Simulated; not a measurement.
# TlI (Pm-3m): notebook, part 2 of 2

Earlier steps stand in the parts before.

### 5 Single point, HSE06 form with a typed share of exact exchange

File input.yaml:

```yaml
crystal:
  lattice:
    - [4.198, 0.0, 0.0]
    - [0.0, 4.198, 0.0]
    - [0.0, 0.0, 4.198]
  atoms:
    - { symbol: Tl, position: [0.0, 0.0, 0.0] }
    - { symbol: I, position: [0.5, 0.5, 0.5] }
hamiltonian:
  xc: { exchange: pbe, correlation: pbe, exx: { coeff: 0.2, omega: 0.2 } }
  pseudopotentials: { kind: paw }
kpoints:
  mp_grid: { grid: [3, 3, 3] }
scf:
  occupations: { method: fermi_dirac, width: 0.05 }
output:
  forces: true
  stress: true
  eigenvalues: true
```

Potentials or basis: built-in PAW.

Command:

```
> dft run input.yaml --threads 2 --pin off --max-ram 5632MiB --backend cpu --events-out ev --progress --plain --runs-dir out
```

The log of the run:

```text
Warning: output.stress: scf.convergence.dr2_threshold = 1e-7 eV (the SCF's general default) is looser than the 2e-10 eV advised for a printed stress (1e-10 eV for each atom of the cell: 2). What an SCF threshold leaves in a stress goes as its square root, and in the free energy as the threshold itself, and one threshold admits the most on a small cell: of the crystals measured, under no hybrid functional and no lock of the moments, on runs that ended without the residual-converged pass, on stresses that held no estimate of that error, the worst erred by over 100 MPa in a component at 1e-7 eV an atom and by under 5 at 1e-10. Set scf.convergence.dr2_threshold to 2e-10 eV or tighter. The threshold is an SCF's pass mark: one that does not reach it within its budget of iterations ends unconverged, or closes short of it on a stop that the run arms, and scf.convergence.dr2_threshold's page says what that costs each kind of run
Warning: output.stress: scf.exx.energy_threshold = 1e-6 eV is looser than the 2e-8 eV advised for a stress under a hybrid functional (1e-8 eV for each atom of the cell: 2). Every SCF of the exchange loop can meet its threshold on dr2 while the loop round them stops early: no threshold on dr2 bounds what that leaves in the stress. Set scf.exx.energy_threshold to 2e-8 eV or tighter. The threshold is the loop's pass mark: a loop that does not reach it within its budget of cycles ends unconverged, and scf.exx.energy_threshold's page has the law
Warning: RAYON_NUM_THREADS=2 ignored (pool sized by the plan → 2); use --threads N
Engine: dft, x86_64-unknown-linux-gnu
Pseudopotentials: kind: paw
Pseudopotential: Tl, paw, valence charge 13, recommended cutoff 420 eV (normal), Tl.paw
Pseudopotential: I, paw, valence charge 17, recommended cutoff 420 eV (normal), I.paw
Functional definition: unnamed
  parameter a_1 = 0.2
  parameter omega_1 = 0.2/angstrom
  exchange = pbe_x + (-a_1)*pbe_x_sr(omega_1) + a_1*exact_x_sr(omega_1)
  correlation = pbe_c
Crystal: 2 atoms, lattice volume = 73.982 Å³
Basis set: ecut = 420 eV, 1419 PW (Γ), exchange–correlation on 60×60×60 points (8 copies of the dense FFT grid, shifted against one another)
Bands: 19, of which v1, the nominal top of the filled ones, is band 15 counted from 1 (14 counted from 0)
Symmetry: 48 space group operations
Space group: Pm-3m (ITA 221), of the structure as read, at distance tolerance 4.2e-5 Å
k-points: 4 of 27
Non-local potential: Tl, projectors of the file, l = 0: 2, l = 1: 2, l = 2: 2, l = 3: 1
Non-local potential: I, projectors of the file, l = 0: 2, l = 1: 2, l = 2: 2, l = 3: 2
PAW form: soft (Blöchl's): semilocal exchange-correlation on the pseudo side does not see the compensation charge
PAW frozen core: Tl, regenerated for the run's functional, and the local potential with it (the file was generated under x = pbe(κ = 0.804, μ = 0.2195149727645171), c = pbe(β = 0.06672455060314922))
PAW frozen core: I, regenerated for the run's functional, and the local potential with it (the file was generated under x = pbe(κ = 0.804, μ = 0.2195149727645171), c = pbe(β = 0.06672455060314922))
PAW one-centre angular grid: Tl, 590 points (default); XC on 64 Gauss nodes
PAW one-centre angular grid: I, 590 points (default); XC on 96 Gauss nodes
Initial density: superposition of atomic densities (neutral atoms: chi_scale 0, normalization atom), corrected by the library's trained network
Initial wavefunctions: pseudopotential atomic-orbital guess
Functional: x = pbe(κ = 0.804, μ = 0.2195149727645171), c = pbe(β = 0.06672455060314922), warm-up for x = pbe(κ = 0.804, μ = 0.2195149727645171) + 0.2 (exact − pbe) at short range (hse, ω = 0.2 Å⁻¹), c = pbe(β = 0.06672455060314922)
SCF iter   1: F=—  HF=-18958.278977 eV  |F-HF|=—  |Δ(HF+E_count)|=         —  Δρ=7.83e-4  dr2=5.72e-4  ethr=1.77e-3  ⟨swp⟩=2.0  Hψ=450  notcnv=0
preconditioner: auto → none  [insulator: Δε(μ)=3.114 eV  Ē_g=12.266 eV  σ=0.050 eV  W_gap=1.00  n_scr=18 (ndim 8)  ℏωp=19.3 eV  f_vac=0.000  D(μ)=0.00/eV (n_scr^D=0)]
iter 2 solved again at ethr=1.74e-7 eV; its pass at ethr=1.91e-6 eV (dr2=5.23e-5 eV) is discarded
SCF iter   2: F=-18958.279103 eV  HF=-18958.279056 eV  |F-HF|=4.72e-5  |Δ(HF+E_count)|=   7.85e-5  Δρ=2.93e-4  dr2=5.22e-5  ethr=1.74e-7  ⟨swp⟩=2.8  Hψ=342  notcnv=0
SCF 1 stopped early in 2 iterations: F = -18958.279103 eV  dr2 = 5.22e-5
Initial density: handed on by an earlier stage of this run
Initial wavefunctions: those handed on with the density
Functional: x = pbe(κ = 0.804, μ = 0.2195149727645171) + 0.2 (exact − pbe) at short range (hse, ω = 0.2 Å⁻¹), c = pbe(β = 0.06672455060314922)
Exchange kernel: α = 0.2000, screened, ω = 0.2000 Å⁻¹, Wigner–Seitz truncation, v(0) = 1061.1281 eV·Å³, q-mesh 3×3×3, nearest image of the exchange supercell L = 12.59 Å, pair-density grid 20×20×20, without the augmentation charges, whose exchange is taken in its separable form by FFT convolution over the k-point mesh (sized by the pseudopotential files, 30×30×30 at the most), smooth part of the exact exchange by density-matrix convolution
Frozen-core exchange: fock
SCF iter   1: F=—  HF=-18964.854442 eV  |F-HF|=—  |Δ(HF+E_count)|=         —  Δρ=3.30e-3  dr2=1.04e-2  ethr=1.74e-6  ⟨swp⟩=6.0  Hψ=351  notcnv=0
preconditioner: auto → none  [insulator: Δε(μ)=3.839 eV  Ē_g=13.655 eV  σ=0.050 eV  W_gap=1.00  n_scr=18 (ndim 8)  ℏωp=19.3 eV  f_vac=0.000  D(μ)=0.00/eV (n_scr^D=0)]
SCF iter   2: F=—  HF=-18964.850984 eV  |F-HF|=—  |Δ(HF+E_count)|=   3.46e-3  Δρ=9.01e-4  dr2=7.75e-4  ethr=1.74e-6  ⟨swp⟩=4.2  Hψ=208  notcnv=0
SCF iter   3: F=—  HF=-18964.853675 eV  |F-HF|=—  |Δ(HF+E_count)|=   2.69e-3  Δρ=5.28e-4  dr2=2.17e-4  ethr=1.74e-6  ⟨swp⟩=3.8  Hψ=197  notcnv=0
SCF iter   4: F=—  HF=-18964.853633 eV  |F-HF|=—  |Δ(HF+E_count)|=   4.12e-5  Δρ=1.41e-4  dr2=1.06e-5  ethr=6.95e-7  ⟨swp⟩=3.0  Hψ=155  notcnv=0
SCF iter   5: F=-18964.853634 eV  HF=-18964.853635 eV  |F-HF|=3.03e-7  |Δ(HF+E_count)|=   1.25e-6  Δρ=1.56e-5  dr2=1.71e-6  ethr=3.07e-8  ⟨swp⟩=3.2  Hψ=162  notcnv=0
SCF 2 stopped early in 5 iterations: F = -18964.853634 eV  dr2 = 1.71e-6
hybrid outer 1: dexx = +2.786e-3 eV, tail = 7.08e-6 eV
Exchange kernel: α = 0.2000, screened, ω = 0.2000 Å⁻¹, Wigner–Seitz truncation, v(0) = 1061.1281 eV·Å³, q-mesh 3×3×3, nearest image of the exchange supercell L = 12.59 Å, pair-density grid 20×20×20, without the augmentation charges, whose exchange is taken in its separable form by FFT convolution over the k-point mesh (sized by the pseudopotential files, 30×30×30 at the most), smooth part of the exact exchange by density-matrix convolution
Frozen-core exchange: fock
SCF iter   1: F=—  HF=-18964.853551 eV  |F-HF|=—  |Δ(HF+E_count)|=         —  Δρ=2.67e-5  dr2=6.66e-7  ethr=1.18e-7  ⟨swp⟩=5.0  Hψ=185  notcnv=0
preconditioner: auto → none  [insulator: Δε(μ)=3.797 eV  Ē_g=13.618 eV  σ=0.050 eV  W_gap=1.00  n_scr=18 (ndim 8)  ℏωp=19.3 eV  f_vac=0.000  D(μ)=0.00/eV (n_scr^D=0)]
SCF iter   2: F=—  HF=-18964.853551 eV  |F-HF|=—  |Δ(HF+E_count)|=   6.87e-8  Δρ=6.67e-6  dr2=3.10e-8  ethr=2.10e-9  ⟨swp⟩=4.0  Hψ=211  notcnv=0
SCF iter   3: F=-18964.853551 eV  HF=-18964.853551 eV  |F-HF|=1.17e-9  |Δ(HF+E_count)|=   7.07e-8  Δρ=2.50e-6  dr2=3.62e-9  ethr=7.62e-11  ⟨swp⟩=4.2  Hψ=212  notcnv=0
SCF 3 converged in 3 iterations: F = -18964.853551 eV  dr2 = 3.62e-9
  Residual-converged pass: ⟨swp⟩=3.0  Hψ=150  notcnv=0  max |occ|·‖R‖ = 1.6e-6 eV (tolerance 2.4e-6 eV)  dr2=3.64e-9  dr2_onsite=7.04e-10  max |Δocc| = 8.5e-25
hybrid outer 2: dexx = +9.836e-8 eV, tail = 9.48e-9 eV, Δε = 1.76e-3 eV (about 8.33e-5 eV left of the loop's levels)
hybrid SCF converged: 2 outer / 8 inner (+2 warm-up), last move |dexx| = 9.84e-8 eV, tail = 9.48e-9 eV
Stability not checked: this state was not tested for a lower state beside it, because the functional holds exact exchange (a hybrid, or Hartree-Fock), whose exchange loop this test does not read (fock_operator; see scf.lower_state_search)
Free energy (F): -18964.853551 eV
Frozen-core exchange: fock
Harris-Foulkes:  -18964.853551 eV  (|F-HF|=1.17e-9)
Internal energy: -18964.853551 eV  (E = F + TS)
E sigma→0 (E₀):  -18964.853551 eV
Fermi energy:    7.277415 eV
--- Per-component energies (eV) ---
  E_band       = -437.754491
  E_kinetic    = 521.363354
  E_local      = -2881.811022  (includes V_loc(G=0)·N_el)
  E_nonlocal   = 226.057221
  E_hartree    = 1350.776424
  E_xc         = -301.309775
  E_vxc        = -227.219102  (∫ρ·V_xc dr)
  E_exx        = -62.753835  (= α·E_x^exact, valence–valence)
  E_paw        = -14980.691792  (= ΣΔE_a)
  E_vpaw       = -652.187879  (= ΣTr[D̂ρ^β])
  E_aug_tail   = 0.000031  (compensation charges beyond the density's cutoff)
  E_ewald      = -2836.603149
  E_core_change = 0.118991  (= ΣΔE_core)
  E_smearing   = -0.000000  (= −TS)
  E_closure    = 0.000000  (closes the sum)
  Σ components = -18964.853551   (vs F -18964.853551, Δ=0.00e0)
--- Forces (eV/Å), atoms counted from 1 ---
  atom   1  Tl     0.00000000    -0.00000000     0.00000000
  atom   2  I      0.00000000     0.00000000     0.00000000
  max |Σ_I F_I| component: 8.41e-30 eV/Å
--- Stress (GPa, compression-positive) ---
        0.994185       0.000000       0.000000
        0.000000       0.994185       0.000000
       -0.000000       0.000000       0.994185
  P = ⅓ Tr σ = 0.9942 GPa (9.942 kbar)
--- Band table (eV) ---
  k-point 0: bands = ["-39.8328", "-39.8328", "-39.8328", "-39.8324", "-39.8324", "-6.8288", "-5.5960", "-5.5960", "-5.4946", "-5.4946", "-5.4946", "1.2565", "4.6963", "4.6963", "4.6963", "12.2400", "12.2400", "13.1394", "13.1394"]
  k-point 1: bands = ["-39.8328", "-39.8328", "-39.8328", "-39.8324", "-39.8320", "-6.5410", "-5.5915", "-5.5335", "-5.5241", "-5.5241", "-5.4923", "0.2186", "5.1545", "5.1545", "5.3501", "9.3171", "11.6823", "11.6823", "12.8667"]
  k-point 2: bands = ["-39.8328", "-39.8328", "-39.8328", "-39.8322", "-39.8318", "-6.4509", "-5.5600", "-5.5184", "-5.5149", "-5.4919", "-5.3847", "0.7013", "3.1617", "4.6956", "5.3808", "9.9195", "11.5403", "12.0591", "14.2329"]
  k-point 3: bands = ["-39.8329", "-39.8328", "-39.8328", "-39.8318", "-39.8318", "-6.2681", "-5.5555", "-5.5555", "-5.4887", "-5.4887", "-5.3793", "1.3301", "3.8375", "3.8375", "4.3063", "9.1771", "9.1771", "10.7860", "15.9558"]
```

Run time: 14 s. Hardware: 2 threads of Intel Xeon at 2.70GHz, shared host; peak memory 0.66 GiB.

What came out:

| Property | Result |
| --- | --- |
| Free energy | -18964.8536 eV |
| Pressure | 1.0 GPa |
| Band gap on the k mesh | 3.80 eV, indirect (least direct gap 3.97 eV) |

Levels at points of the mesh, in eV from the valence-band top:
| k point | band 12 | band 13 | band 14 | band 15 | band 16 | band 17 | band 18 | band 19 |
| --- | --- | --- | --- | --- | --- | --- | --- | --- |
| (0.00, 0.00, 0.00) | -4.12 | -0.68 | -0.68 | -0.68 | 6.86 | 6.86 | 7.76 | 7.76 |

Caveat: the k mesh is coarse (spacing up to 0.50 Å⁻¹), so the values aren't converged, least of all with exact exchange; odd divisions of the mesh miss points on the zone boundary, where band edges often lie, so the gap on the mesh can be too wide; spin-orbit coupling is left out, which as a rule narrows the gap of such compounds by several tenths of an eV; the PAW data sets come from PBE, with cores solved anew for the run's functional, which leaves a small shift of forces and pressure; the thresholds are loose for stress. A k mesh can miss the band edges.

### 6 Single point, HSE06 form with a typed share of exact exchange

Edit input.yaml of step 5 so:

```diff
@@ -9,3 +9,3 @@
 hamiltonian:
-  xc: { exchange: pbe, correlation: pbe, exx: { coeff: 0.2, omega: 0.2 } }
+  xc: { exchange: pbe, correlation: pbe, exx: { coeff: 0.25, omega: 0.2 } }
   pseudopotentials: { kind: paw }
```

Potentials or basis: built-in PAW.

Command:

```
> dft run input.yaml --threads 2 --pin off --max-ram 5632MiB --backend cpu --events-out ev --progress --plain --runs-dir out
```

It took 16 s on 2 threads of Intel Xeon at 2.70GHz, shared host; peak memory 0.66 GiB.

It converged, with:

```yaml
Free_energy: -18966.5102 eV
Pressure: 0.9 GPa
Band_gap_on_the_k_mesh: 3.96 eV, indirect (least direct gap 4.11 eV)
```

Levels at points of the mesh, in eV from the valence-band top:
```
           k point  band 12  band 13  band 14  band 15  band 16  band 17  band 18  band 19
(0.00, 0.00, 0.00)    -4.12    -0.70    -0.70    -0.70     7.04     7.04     7.99     7.99
```

Caveat: the k mesh is coarse (spacing up to 0.50 Å⁻¹), so the values aren't converged, least of all with exact exchange; odd divisions of the mesh miss points on the zone boundary, where band edges often lie, so the gap on the mesh can be too wide; spin-orbit coupling is left out, which as a rule narrows the gap of such compounds by several tenths of an eV; the PAW data sets come from PBE, with cores solved anew for the run's functional, which leaves a small shift of forces and pressure; the thresholds are loose for stress. A k mesh can miss the band edges.

### 7 Summary

| share of exact exchange | gap on the mesh (eV) | pressure (GPa) |
| --- | --- | --- |
| 0.05 | 3.29 | 1.1 |
| 0.1 | 3.46 | 1.1 |
| 0.15 | 3.63 | 1.0 |
| 0.2 | 3.80 | 1.0 |
| 0.25 | 3.96 | 0.9 |

Alike in all rows: task single point; level HSE06 form with a typed share of exact exchange; potentials or basis built-in PAW; no spin polarisation; cell as given; k mesh 3 × 3 × 3; cutoff (eV) 420; smearing fermi-dirac 0.05 eV; the mesh is coarse, so values aren't converged.

Caveats: all runs use coarse meshes; odd divisions of the mesh miss points on the zone boundary, where band edges often lie, so the gap on the mesh can be too wide; spin-orbit coupling is left out, which as a rule narrows the gap of such compounds by several tenths of an eV; the PAW data sets come from PBE, with cores solved anew for the run's functional, which leaves a small shift of forces and pressure; the thresholds are loose for stress.

Absolute energies hang on the potentials; compare differences alone.
